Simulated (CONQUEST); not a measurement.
# CdTe (P6_3mc) in CONQUEST: equation of state

Aim: energy against volume of CdTe in PBEsol, for its equilibrium volume and stiffness.

Everything below comes from runs of CONQUEST 1.3. Logs are shortened: lines on timing, memory, paths and dates and some standing lists are left out, and cuts for length are marked.

### Step 1. Starting point

It takes space group P6_3mc (No. 186, hexagonal). Conventional cell: a = 4.633 Å, b = 4.633 Å, c = 7.602 Å, α = 90.00°, β = 90.00°, γ = 120.00°. Te (site symmetry 3m) is surrounded by 4 Cd at 2.84 to 2.85 Å. Cd (site symmetry 3m) is surrounded by 4 Te at 2.84 to 2.85 Å.

Measurements of this composition are mostly on another form, of space group No. 216.

### Step 2. Equation of state, PBEsol, 33.21 Å³/atom (volume scaled by 0.94)

File Conquest_input:

```
IO.Title CdTe
IO.Coordinates coords.dat
IO.FractionalAtomicCoords T
IO.Iprint 2
IO.Iprint_init 1
General.NumberOfSpecies 2
General.PseudopotentialType hamann
AtomMove.TypeOfRun static
AtomMove.FullStress T
Grid.PointsAlongX 48
Grid.PointsAlongY 72
Grid.PointsAlongZ 80
DM.SolutionMethod diagon
Diag.MPMesh T
Diag.GammaCentred T
Diag.MPMeshX 6
Diag.MPMeshY 4
Diag.MPMeshZ 4
Diag.kT 0.00183747
minE.SCTolerance 1e-6
SC.MaxIters 100
IO.AtomChargeOutput T
%block ChemicalSpeciesLabel
1 127.600 Te
2 112.410 Cd
%endblock
```

File coords.dat:

```
    8.5768699946     0.0000000000     0.0000000000
    0.0000000000    14.0732382320     0.0000000000
    0.0000000000     0.0000000000    14.8555746010
8
  0.0000000000   0.8746354400   0.3333333330 1 T T T
  0.5000000000   0.8746354400   0.8333333330 1 T T T
  0.0000000000   0.3746354400   0.6666666670 1 T T T
  0.5000000000   0.3746354400   0.1666666670 1 T T T
  0.0000000000   0.5003645600   0.3333333330 2 T T T
  0.5000000000   0.5003645600   0.8333333330 2 T T T
  0.0000000000   0.0003645600   0.6666666670 2 T T T
  0.5000000000   0.0003645600   0.1666666670 2 T T T
```

Potentials or basis: PseudoDojo NC PBEsol, DZP, grid of 48 × 72 × 80 points.

Started as:

```sh
$ OMP_NUM_THREADS=1 Conquest
```

Standard output:

```text
Simulation cell dimensions:     8.5769 a0 x    14.0732 a0 x    14.8556 a0

      Atomic coordinates (a0)
         Atom         X         Y         Z  Species
            1    0.0000   12.3090    4.9519        1
            2    4.2884   12.3090   12.3796        1
            3    0.0000    5.2723    9.9037        1
            4    4.2884    5.2723    2.4759        1
            5    0.0000    7.0417    4.9519        2
            6    4.2884    7.0417   12.3796        2
            7    0.0000    0.0051    9.9037        2
            8    4.2884    0.0051    2.4759        2

         Monkhorst-Pack mesh:   6 x   4 x   4 gamma-centred
        This calculation includes non-local pseudopotentials,
         with a maximum core radius of      6.86982683

    Job title: CdTe
    Job to be run: static calculation

[... 5 lines left out ...]
      Using Fermi-Dirac smearing

    Integration grid size:     48 x   72 x   80

    Integration grid spacing:  0.179 a0 x 0.195 a0 x 0.186 a0

    Number of species:  2
    --------------------------------------------------------
    |   #  mass (au)  Charge (e)  SF Rad (a0)  NSF  Label  |
    --------------------------------------------------------
    |   1    127.600      16.000        7.232   18  Te     |
    |   2    112.410      20.000        7.037   19  Cd     |
    --------------------------------------------------------
          SCF tolerance:                 0.00000100
          SCF iterations:               100

    LibXC version:  6. 2. 2
    Using the GGA functional Perdew, Burke & Ernzerhof SOL
    Using the GGA functional Perdew, Burke & Ernzerhof SOL

           radial cut-off to be used is taken to be max PAO cut-off radius for this species:    6.869827

           greatest ang. mom. for making density from PAOs:  2

           radial cut-off to be used is taken to be max PAO cut-off radius for this species:    6.684721

           greatest ang. mom. for making density from PAOs:  2
    Minimum blocs/proc is     4320. Maximum blocs/proc is     4320
    set_atom_dens: In set_atomic_density, electrons :     144.000000000000
 matrix_size & matrix_size_padH =          148         148

    Screened ion int: energy:    -893.270118519320 Ha

    new_SC_potl: Starting.  Tolerance:  0.10000E-05

    PulayMixSC: Starting Pulay mixing, A_up =  0.500 A_dn =  0.500
    PulayMixSC: Spin non-polarised calculation.
          Harris-Foulkes Energy            :     -1119.610699246024751 Ha
          (TS=0 as O(N) or entropic contribution is negligible)
          DFT Total Energy                 :     -1119.519262919297034 Ha
          Total number of electrons        :       143.999999999992013
    PulayMixSC: Pulay iteration     1 residual:              0.78129E-03
          Harris-Foulkes Energy            :     -1119.569776997756435 Ha
          GroundState Energy (E-(1/2)TS)   :     -1119.569777030008026 Ha
          Free Energy (E-TS)               :     -1119.569777062259618 Ha
          DFT Total Energy                 :     -1119.566520808778478 Ha
          Total number of electrons        :       144.000075382510175
    PulayMixSC: Pulay iteration     2 residual:              0.30708E-03
          Harris-Foulkes Energy            :     -1119.568068352383307 Ha
          GroundState Energy (E-(1/2)TS)   :     -1119.568068363418661 Ha
          Free Energy (E-TS)               :     -1119.568068374454015 Ha
          DFT Total Energy                 :     -1119.567770417451584 Ha
          Total number of electrons        :       144.000110118061173
    PulayMixSC: Pulay iteration     3 residual:              0.13864E-03
          Harris-Foulkes Energy            :     -1119.567821425277543 Ha
          GroundState Energy (E-(1/2)TS)   :     -1119.567821440369016 Ha
          Free Energy (E-TS)               :     -1119.567821455460717 Ha
          DFT Total Energy                 :     -1119.567817766519966 Ha
          Total number of electrons        :       144.000151320167845
    PulayMixSC: Pulay iteration     4 residual:              0.13647E-04
          Harris-Foulkes Energy            :     -1119.567818765908896 Ha
          GroundState Energy (E-(1/2)TS)   :     -1119.567818780780499 Ha
          Free Energy (E-TS)               :     -1119.567818795652101 Ha
          DFT Total Energy                 :     -1119.567818596863390 Ha
          Total number of electrons        :       144.000153847154081
    PulayMixSC: Pulay iteration     5 residual:              0.35239E-05
          Harris-Foulkes Energy            :     -1119.567818632273884 Ha
          GroundState Energy (E-(1/2)TS)   :     -1119.567818647018157 Ha
          Free Energy (E-TS)               :     -1119.567818661762431 Ha
          DFT Total Energy                 :     -1119.567818628357145 Ha
          Total number of electrons        :       144.000154807255740
    PulayMixSC: Pulay iteration     6 residual:              0.27471E-06
    PulayMixSC: Reached SCF tolerance of  0.27471E-06 after      6 iterations
      | Number of electrons      =       144.000155
      |* band energy as 2Tr[K.H] =      -180.964822411849156 Ha
      |  screened ion-ion energy =      -893.270118519320249 Ha
      |  Ha correction           =         4.287515247671911 Ha
      |  XC correction           =       -49.620404285345124 Ha
      | GS Energy as E-(1/2)TS   =     -1119.567818647018157 Ha
      | Free Energy as E-TS      =     -1119.567818661762431 Ha
      |* Harris-Foulkes energy   =     -1119.567818632273884 Ha
      |* DFT total energy        =     -1119.567818628357145 Ha
      |  estimated accuracy      =        -0.000000003916739 Ha

    force: Forces on atoms (Ha/a0)
    force:  Atom   X              Y              Z
    force:     1  -0.0000000000  -0.0002416568   0.0000907778
    force:     2  -0.0000000000  -0.0002416568   0.0000907778
    force:     3  -0.0000000000  -0.0002416568  -0.0000907778
    force:     4  -0.0000000000  -0.0002416568  -0.0000907778
    force:     5  -0.0000000000   0.0002228252  -0.0000205018
    force:     6   0.0000000000   0.0002228252  -0.0000205018
    force:     7  -0.0000000000   0.0002228252   0.0000205018
    force:     8  -0.0000000000   0.0002228252   0.0000205018

    force: Maximum force :        0.00024166(Ha/a0) on atom         1 in y direction
    force: Force Residual:        0.00024157 Ha/a0
    force: Total stress:         -1.90944216     0.00000000     0.00000000 GPa
                             0.00000000    -1.88781073    -0.00000000
                             0.00000000    -0.00000000    -1.87546144
    force: Average pressure:      1.89090478 GPa

    force: Finished force
    get_E_and_F: Change in energy during last step of electronic optimisation:  0.13364E-06

    BIBLIOGRAPHY: Please consider citing the following references in the conquest.bib file

    CONQUEST:         Bowler2002pt, Miyazaki2004, Nakata2020
    Basis:            Bowler2019
    DM:               Bowler:2006xr
    Pseudopotentials: Hamann2013, Bowler2019
    XC references from LibXC:
```

Run time: 48 s. Hardware: 1 thread of Intel Xeon 6975P-C (Granite Rapids), shared host; peak memory 1.3 GiB.

What came out:

| Item | Value |
| --- | --- |
| Free energy | -30464.9923 eV |
| Pressure | 1.9 GPa |
| Largest force | 0.013 eV/Å |
| Band gap on the k mesh | 1.01 eV |
| Mulliken charges | Te -0.23; Cd +0.23 e |

Caveat: Mulliken charges move with the basis; spin-orbit coupling is left out, which moves the levels of the heavy elements; the basis of atomic orbitals isn't converged, which shifts pressures, moduli and gaps.

### Step 3. Equation of state, PBEsol, 33.92 Å³/atom (volume scaled by 0.96)

Conquest_input is that of step 2.

coords.dat, as its differences from that of step 2:

```diff
@@ -1,4 +1,4 @@
-    8.5768699946     0.0000000000     0.0000000000
-    0.0000000000    14.0732382320     0.0000000000
-    0.0000000000     0.0000000000    14.8555746010
+    8.6372724776     0.0000000000     0.0000000000
+    0.0000000000    14.1723488088     0.0000000000
+    0.0000000000     0.0000000000    14.9601947705
 8
```

Potentials or basis: PseudoDojo NC PBEsol, DZP, grid of 48 × 72 × 80 points.

Started as:

```sh
$ OMP_NUM_THREADS=1 Conquest
```

Run time: 46 s. Hardware: 1 thread of Intel Xeon 6975P-C (Granite Rapids), shared host; peak memory 1.2 GiB.

The run converged. Its results:

| Property | Result |
| --- | --- |
| Free energy | -30465.0408 eV |
| Pressure | 0.9 GPa |
| Band gap on the k mesh | 0.93 eV |
| Mulliken charges | Te -0.24; Cd +0.24 e |

Caveat: Mulliken charges move with the basis; the real-space grid is too coarse here: the forces don't sum to zero and aren't listed, and the energy moves when atoms move against the grid; spin-orbit coupling is left out, which moves the levels of the heavy elements; the basis of atomic orbitals isn't converged, which shifts pressures, moduli and gaps.

### Step 4. Equation of state, PBEsol, 34.63 Å³/atom (volume scaled by 0.98)

Conquest_input is that of step 3.

coords.dat, as its differences from that of step 3:

```diff
@@ -1,4 +1,4 @@
-    8.6372724776     0.0000000000     0.0000000000
-    0.0000000000    14.1723488088     0.0000000000
-    0.0000000000     0.0000000000    14.9601947705
+    8.6968417564     0.0000000000     0.0000000000
+    0.0000000000    14.2700922342     0.0000000000
+    0.0000000000     0.0000000000    15.0633717879
 8
```

Started as:

```sh
$ OMP_NUM_THREADS=1 Conquest
```

Run time: 46 s. Hardware: 1 thread of Intel Xeon 6975P-C (Granite Rapids), shared host; peak memory 1.2 GiB.

The run converged. Its results:

| Property | Result |
| --- | --- |
| Free energy | -30465.0562 eV |
| Pressure | 0.0 GPa |
| Largest force | 0.007 eV/Å |
| Band gap on the k mesh | 0.86 eV |
| Mulliken charges | Te -0.25; Cd +0.25 e |

Caveat: Mulliken charges move with the basis; spin-orbit coupling is left out, which moves the levels of the heavy elements; the basis of atomic orbitals isn't converged, which shifts pressures, moduli and gaps.

### Step 5. Equation of state, PBEsol, 35.33 Å³/atom

Conquest_input is that of step 4.

coords.dat, as its differences from that of step 4:

```diff
@@ -1,4 +1,4 @@
-    8.6968417564     0.0000000000     0.0000000000
-    0.0000000000    14.2700922342     0.0000000000
-    0.0000000000     0.0000000000    15.0633717879
+    8.7556059833     0.0000000000     0.0000000000
+    0.0000000000    14.3665147012     0.0000000000
+    0.0000000000     0.0000000000    15.1651544145
 8
```

Started as:

```sh
$ OMP_NUM_THREADS=1 Conquest
```

Wall time 48 s (1 thread of Intel Xeon 6975P-C (Granite Rapids), shared host); peak memory 1.2 GiB.

It converged, with:

| Property | Result |
| --- | --- |
| Free energy | -30465.0443 eV |
| Pressure | -0.7 GPa |
| Largest force | 0.009 eV/Å |
| Band gap on the k mesh | 0.79 eV |
| Mulliken charges | Te -0.26; Cd +0.26 e |

Caveat: Mulliken charges move with the basis; spin-orbit coupling is left out, which moves the levels of the heavy elements; the basis of atomic orbitals isn't converged, which shifts pressures, moduli and gaps.

### Step 6. Equation of state, PBEsol, 36.04 Å³/atom (volume scaled by 1.02)

Conquest_input is that of step 5.

coords.dat, as its differences from that of step 5:

```diff
@@ -1,4 +1,4 @@
-    8.7556059833     0.0000000000     0.0000000000
-    0.0000000000    14.3665147012     0.0000000000
-    0.0000000000     0.0000000000    15.1651544145
+    8.8135918188     0.0000000000     0.0000000000
+    0.0000000000    14.4616599555     0.0000000000
+    0.0000000000     0.0000000000    15.2655888276
 8
```

Potentials or basis: PseudoDojo NC PBEsol, DZP, grid of 48 × 72 × 80 points.

Started as:

```sh
$ OMP_NUM_THREADS=1 Conquest
```

It took 48 s on 1 thread of Intel Xeon 6975P-C (Granite Rapids), shared host; peak memory 1.2 GiB.

The run converged. Its results:

| Quantity | Value |
| --- | --- |
| Free energy | -30465.0067 eV |
| Pressure | -1.4 GPa |
| Largest force | 0.010 eV/Å |
| Band gap on the k mesh | 0.72 eV |
| Mulliken charges | Te -0.26; Cd +0.26 e |

Caveat: Mulliken charges move with the basis; spin-orbit coupling is left out, which moves the levels of the heavy elements; the basis of atomic orbitals isn't converged, which shifts pressures, moduli and gaps.

### Step 7. Equation of state, PBEsol, 36.75 Å³/atom (volume scaled by 1.04)

Conquest_input is that of step 6.

coords.dat, as its differences from that of step 6:

```diff
@@ -1,4 +1,4 @@
-    8.8135918188     0.0000000000     0.0000000000
-    0.0000000000    14.4616599555     0.0000000000
-    0.0000000000     0.0000000000    15.2655888276
+    8.8708245381     0.0000000000     0.0000000000
+    0.0000000000    14.5555694697     0.0000000000
+    0.0000000000     0.0000000000    15.3647188055
 8
```

Potentials or basis: PseudoDojo NC PBEsol, DZP, grid of 48 × 72 × 80 points.

Started as:

```sh
$ OMP_NUM_THREADS=1 Conquest
```

Standard output:

```text
Simulation cell dimensions:     8.8708 a0 x    14.5556 a0 x    15.3647 a0

      Atomic coordinates (a0)
         Atom         X         Y         Z  Species
            1    0.0000   12.7308    5.1216        1
            2    4.4354   12.7308   12.8039        1
            3    0.0000    5.4530   10.2431        1
            4    4.4354    5.4530    2.5608        1
            5    0.0000    7.2831    5.1216        2
            6    4.4354    7.2831   12.8039        2
            7    0.0000    0.0053   10.2431        2
            8    4.4354    0.0053    2.5608        2

         Monkhorst-Pack mesh:   6 x   4 x   4 gamma-centred
        This calculation includes non-local pseudopotentials,
         with a maximum core radius of      6.86982683

    Job title: CdTe
    Job to be run: static calculation

[... 5 lines left out ...]
      Using Fermi-Dirac smearing

    Integration grid size:     48 x   72 x   80

    Integration grid spacing:  0.185 a0 x 0.202 a0 x 0.192 a0

[... 67 lines left out ...]
      | Number of electrons      =       144.000166
      |* band energy as 2Tr[K.H] =      -180.636735625270205 Ha
      |  screened ion-ion energy =      -893.659799024880044 Ha
      |  Ha correction           =         4.410596109974537 Ha
      |  XC correction           =       -49.680166262829232 Ha
      | GS Energy as E-(1/2)TS   =     -1119.566095797951448 Ha
      | Free Energy as E-TS      =     -1119.566096522078169 Ha
      |* Harris-Foulkes energy   =     -1119.566095073824727 Ha
      |* DFT total energy        =     -1119.566095069223593 Ha
      |  estimated accuracy      =        -0.000000004601134 Ha

    force: Forces on atoms (Ha/a0)
    force:  Atom   X              Y              Z
    force:     1   0.0000000000   0.0000887567  -0.0000884931
    force:     2  -0.0000000000   0.0000887567  -0.0000884931
    force:     3   0.0000000000   0.0000887567   0.0000884931
    force:     4  -0.0000000000   0.0000887567   0.0000884931
    force:     5   0.0000000000   0.0000032472  -0.0001837813
    force:     6  -0.0000000000   0.0000032472  -0.0001837813
    force:     7   0.0000000000   0.0000032472   0.0001837813
    force:     8  -0.0000000000   0.0000032472   0.0001837813

    force: Maximum force :        0.00018378(Ha/a0) on atom         5 in z direction
    force: Force Residual:        0.00015731 Ha/a0
    force: Total stress:          2.06352249     0.00000000     0.00000000 GPa
                             0.00000000     2.13746676     0.00000000
                             0.00000000     0.00000000     2.02521655
    force: Average pressure:     -2.07540193 GPa

    force: Finished force
    get_E_and_F: Change in energy during last step of electronic optimisation:  0.25384E-06

    BIBLIOGRAPHY: Please consider citing the following references in the conquest.bib file

    CONQUEST:         Bowler2002pt, Miyazaki2004, Nakata2020
    Basis:            Bowler2019
    DM:               Bowler:2006xr
    Pseudopotentials: Hamann2013, Bowler2019
    XC references from LibXC:
```

Run time: 48 s. Hardware: 1 thread of Intel Xeon 6975P-C (Granite Rapids), shared host; peak memory 1.2 GiB.

Results:

```yaml
Free_energy: -30464.9455 eV
Pressure: -2.1 GPa
Largest_force: 0.009 eV/Å
Band_gap_on_the_k_mesh: 0.66 eV
Mulliken_charges: Te -0.27; Cd +0.27 e
```

Caveat: Mulliken charges move with the basis; spin-orbit coupling is left out, which moves the levels of the heavy elements; the basis of atomic orbitals isn't converged, which shifts pressures, moduli and gaps.

### Step 8. Equation of state, PBEsol, 37.45 Å³/atom (volume scaled by 1.06)

Conquest_input is that of step 7.

coords.dat, as its differences from that of step 7:

```diff
@@ -1,4 +1,4 @@
-    8.8708245381     0.0000000000     0.0000000000
-    0.0000000000    14.5555694697     0.0000000000
-    0.0000000000     0.0000000000    15.3647188055
+    8.9273281286     0.0000000000     0.0000000000
+    0.0000000000    14.6482826029     0.0000000000
+    0.0000000000     0.0000000000    15.4625858951
 8
```

Started as:

```sh
$ OMP_NUM_THREADS=1 Conquest
```

Wall time 47 s (1 thread of Intel Xeon 6975P-C (Granite Rapids), shared host); peak memory 1.2 GiB.

Results (log left out):

```yaml
Free_energy: -30464.8614 eV
Pressure: -2.7 GPa
Largest_force: 0.013 eV/Å
Band_gap_on_the_k_mesh: 0.59 eV
Mulliken_charges: Te -0.27; Cd +0.27 e
```

Caveat: Mulliken charges move with the basis; spin-orbit coupling is left out, which moves the levels of the heavy elements; the basis of atomic orbitals isn't converged, which shifts pressures, moduli and gaps.

### Step 9. Equation of state, PBEsol

Potentials or basis: PseudoDojo NC PBEsol, DZP, grid of 48 × 72 × 80 points.

This step only gathers the single runs of the series.

What came out:

- Equilibrium volume: 34.67 Å³/atom
- Bulk modulus at fixed shape and positions: 39 GPa
- Pressure derivative of the bulk modulus: 3.4 (rough: it moves with the points fitted)

Energy against volume, from the lowest point:
```csv
volume (Å³/atom),energy (meV/atom)
33.214,7.98
33.921,1.93
34.628,0.00
35.334,1.49
36.041,6.19
36.748,13.84
37.454,24.35
```

Caveat: the DZP basis gives volumes some 2 % larger than converged bases do, and moduli off by several per cent; the cell was scaled at fixed shape and fractional positions, which overstates the stiffness of a crystal with free parameters, most of all of layers and chains; the basis of atomic orbitals isn't converged, which shifts pressures, moduli and gaps. Spin-orbit coupling is left out, which matters for the levels of Te.
